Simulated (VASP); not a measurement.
Hf3Cu4Si4, 11 atoms in the cell. The structure is orthorhombic, space group Immm (No. 71). The conventional cell has a = 3.890 Å, b = 6.322 Å, c = 12.933 Å, α = 90.00°, β = 90.00°, γ = 90.00°. Around Hf (site symmetry mm2) lie 6 Si at 2.80 to 2.84 Å and 6 Cu at 2.81 to 2.92 Å and 1 Hf at 3.22 Å. Around Hf (site symmetry mmm) lie 6 Si at 2.75 to 2.79 Å. Si (site symmetry m2m) has 2 Cu at 2.32 Å and 1 Si at 2.43 Å as nearest neighbours. Around Si (site symmetry mm2) lie 6 Cu at 2.37 to 2.44 Å. Around Cu (site symmetry m) lie 4 Si at 2.32 to 2.44 Å and 1 Cu at 2.44 Å. The cell comes from a database or a generator and needn't be the stable form of this composition.

* Program: VASP 6.6.1
* Task: single point
* Functional: PBE
* Potentials or basis: VASP PAW PBE potentials, release 64 (Hf_pv, Si, Cu)
* Cutoff: 520 eV
* k mesh: 6 × 6 × 6
* Occupations: gaussian, width 0.1 eV
* Spin: no spin polarisation
* Dipole correction: no
* Further INCAR settings: ALGO = Fast; EDIFF = 1e-06; NBANDS = 56

Potentials or basis: VASP PAW PBE potentials, release 64 (Hf_pv, Si, Cu).

Command:

```sh
$ cat potpaw_PBE.64/Hf_pv/POTCAR potpaw_PBE.64/Si/POTCAR potpaw_PBE.64/Cu/POTCAR > POTCAR
$ mpirun -np 1 vasp_std > vasp.out
```

Hardware: 1 thread of Intel(R) Xeon(R) Platinum 8175M CPU @ 2.50GHz (Skylake/Cascade Lake), with other jobs on the host.

Q: Estimate the wall time of this run.

A: Wall time 52 min on 1 thread of Intel(R) Xeon(R) Platinum 8175M CPU @ 2.50GHz (Skylake/Cascade Lake), on a shared host, peak memory 0.65 GiB. Counts: scf iterations 36, k points 46.
